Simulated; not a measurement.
# Two runs on PIr2

The geometry is COD entry 1011371, unchecked; take it as a test cell.

First run: DFT, PBE, PAW with the program's default frozen-core files, scalar-relativistic.

Command: `dft run input.yaml --threads 1 --pin off --max-ram 3072MiB --backend cpu --events-out ev --progress --plain --runs-dir out` The run took about 30 s on 1 thread of a shared machine.

```yaml
crystal:
  lattice:
    - [0.0, 2.7675, 2.7675]
    - [2.7675, 0.0, 2.7675]
    - [2.7675, 2.7675, 0.0]
  atoms:
    - { symbol: P, position: [0.0, 0.0, 0.0] }
    - { symbol: Ir, position: [0.25, 0.25, 0.25] }
    - { symbol: Ir, position: [0.75, 0.75, 0.75] }
kpoints:
  mp_grid: { grid: [11, 11, 11] }
  band_path:
    path:
      - [0.0, 0.0, 0.0]
      - [0.5, 0.0, 0.5]
      - [0.625, 0.25, 0.625]
      - [0.375, 0.375, 0.75]
      - [0.0, 0.0, 0.0]
      - [0.5, 0.5, 0.5]
      - [0.5, 0.25, 0.75]
      - [0.5, 0.0, 0.5]
    npoints: 14
scf:
  occupations: { method: fermi_dirac, width: 0.05 }
hamiltonian:
  xc: pbe
  pseudopotentials: { kind: paw }
output:
  forces: true
  stress: true
  eigenvalues: true
  efg: { contact_densities: true }
  populations: true
  bader: true
  dos: { projected: true, de: 0.2, e_range: [-14, 8] }
  write_density: true
  write_potential: true
  elf: true
  volumetric_format: npy
```

Result: converged; pressure 8.20 GPa; 6 SCF iterations.

Spin polarisation is left out, and whether a magnetic state lies lower isn't shown here.

No spin–orbit coupling, which matters for the heavy atoms here.

The input is then changed:

```diff
@@ -23,7 +23,9 @@
 scf:
   occupations: { method: fermi_dirac, width: 0.05 }
+  eigensolver: { kind: davidson }
 hamiltonian:
   xc: pbe
   pseudopotentials: { kind: paw }
+  hubbard: { sites: [{ species: Ir, l: d, u_eff: 5.0 }], double_counting: fll }
 output:
   forces: true
@@ -32,9 +34,5 @@
   efg: { contact_densities: true }
   populations: true
-  bader: true
-  dos: { projected: true, de: 0.2, e_range: [-14, 8] }
-  write_density: true
-  write_potential: true
-  elf: true
-  volumetric_format: npy
+basis:
+  precision: f64
```

(1) What does the second run give?

Results:

(1) It converged; pressure 5.96 GPa; 8 SCF iterations.
